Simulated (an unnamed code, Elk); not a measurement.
Files that Elk wrote for Si, in atomic units. All numbers below come from DFT, PBE, all-electron APW+lo, Dirac cores, scalar-relativistic bands (Elk 11.2.3 with local patches).

```xyz
2
Lattice="-2.2510 2.3685 1.2750 2.2510 -2.3685 1.2750 2.2510 2.3685 -1.2750" Properties=species:S:1:pos:R:3 pbc="T T T"
Si    0.0000    1.1843    1.4204
Si    2.2510    1.1843   -0.1453
```

The cell comes from COD entry 9011656, which wasn't checked; take it as a given geometry.

The runs use a Γ-centred 15×15×15 k mesh, Fermi–Dirac smearing of 0.0544 eV, R·Kmax = 8 on the mean sphere radius, lmax = 10, no spin polarisation; local orbitals for empty d or f shells were added to the species files; the unnamed code's LAPW agrees with Elk's plain run of this crystal in finding no gap (where the two part, Elk's levels and gaps are left out).

EFG.OUT

```
(electric field gradient tensor is in Cartesian coordinates)
Species :    1 (Si), atom :    1
 EFG tensor :
 -0.1090563544     -0.5257100199E-16  0.4076208721E-16
 -0.5257100199E-16  0.2656320472     -0.8563780543E-16
  0.4076208721E-16 -0.8563780543E-16 -0.1565756928    
 trace :  -0.7494005416E-15
 eigenvalues :
 -0.1565756928     -0.1090563544      0.2656320472    
Species :    1 (Si), atom :    2
 EFG tensor :
 -0.1090563544     -0.6145547059E-16  0.3300449649E-16
 -0.6145547059E-16  0.2656320472     -0.9011562479E-16
  0.3300449649E-16 -0.9011562479E-16 -0.1565756928    
 trace :   0.1137978600E-14
 eigenvalues :
 -0.1565756928     -0.1090563544      0.2656320472
```

LINENGY.OUT

```
Species : 1 (Si), atom : 1
 APW functions :
  l = 0, energy derivative = 0 :   0.1500000000    
  l = 1, energy derivative = 0 :   0.1500000000    
  l = 2, energy derivative = 0 :   0.1500000000    
  l = 3, energy derivative = 0 :   0.1500000000    
  l = 4, energy derivative = 0 :   0.1500000000    
  l = 5, energy derivative = 0 :   0.1500000000    
  l = 6, energy derivative = 0 :   0.1500000000    
  l = 7, energy derivative = 0 :   0.1500000000    
  l = 8, energy derivative = 0 :   0.1500000000    
  l = 9, energy derivative = 0 :   0.1500000000    
  l = 10, energy derivative = 0 :   0.1500000000    
 local-orbital functions :
  l.o. = 1, l = 0, energy derivative = 0 :   0.1500000000    
  l.o. = 1, l = 0, energy derivative = 1 :   0.1500000000    
  l.o. = 2, l = 1, energy derivative = 0 :   0.1500000000    
  l.o. = 2, l = 1, energy derivative = 1 :   0.1500000000    
  l.o. = 3, l = 2, energy derivative = 0 :   0.3000000000    
  l.o. = 3, l = 2, energy derivative = 1 :   0.3000000000    
  l.o. = 4, l = 2, energy derivative = 0 :   0.3000000000    
  l.o. = 4, l = 2, energy derivative = 1 :   0.3000000000    
  l.o. = 4, l = 2, energy derivative = 2 :   0.3000000000    
Species : 1 (Si), atom : 2
 APW functions :
  l = 0, energy derivative = 0 :   0.1500000000    
  l = 1, energy derivative = 0 :   0.1500000000    
  l = 2, energy derivative = 0 :   0.1500000000    
  l = 3, energy derivative = 0 :   0.1500000000    
  l = 4, energy derivative = 0 :   0.1500000000    
  l = 5, energy derivative = 0 :   0.1500000000    
  l = 6, energy derivative = 0 :   0.1500000000    
  l = 7, energy derivative = 0 :   0.1500000000    
  l = 8, energy derivative = 0 :   0.1500000000    
  l = 9, energy derivative = 0 :   0.1500000000    
  l = 10, energy derivative = 0 :   0.1500000000    
 local-orbital functions :
  l.o. = 1, l = 0, energy derivative = 0 :   0.1500000000    
  l.o. = 1, l = 0, energy derivative = 1 :   0.1500000000    
  l.o. = 2, l = 1, energy derivative = 0 :   0.1500000000    
  l.o. = 2, l = 1, energy derivative = 1 :   0.1500000000    
  l.o. = 3, l = 2, energy derivative = 0 :   0.3000000000    
  l.o. = 3, l = 2, energy derivative = 1 :   0.3000000000    
  l.o. = 4, l = 2, energy derivative = 0 :   0.3000000000    
  l.o. = 4, l = 2, energy derivative = 1 :   0.3000000000    
  l.o. = 4, l = 2, energy derivative = 2 :   0.3000000000
```

EVALCORE.OUT

```
Species :    1 (Si), atom :    1
 n =  1, l =  0, k =  1 :   -65.05137473    
 n =  2, l =  0, k =  1 :   -4.556695948    
 n =  2, l =  1, k =  1 :   -2.957103404    
 n =  2, l =  1, k =  2 :   -2.933355183    
Species :    1 (Si), atom :    2
 n =  1, l =  0, k =  1 :   -65.05137473    
 n =  2, l =  0, k =  1 :   -4.556695948    
 n =  2, l =  1, k =  1 :   -2.957103404    
 n =  2, l =  1, k =  2 :   -2.933355183
```

Convert the first atom's largest eigenvalue in EFG.OUT to Vzz in SI units.

Elk prints second derivatives of an electron's potential energy, so Vzz = −(0.2656) × 9.7174×10²¹ V/m² = -2.58×10²¹ V/m².

The reference level, the Fermi level, lies at 0.37803 Ha. How far below it, in eV, is the 1s level of the first atom?

1780.4 eV.

Wall time of the runs with 2 atoms in the input: unnamed code, 54 s on one thread (processor not recorded). Some hosts were shared, so the times are rough. The unnamed code was a development build.
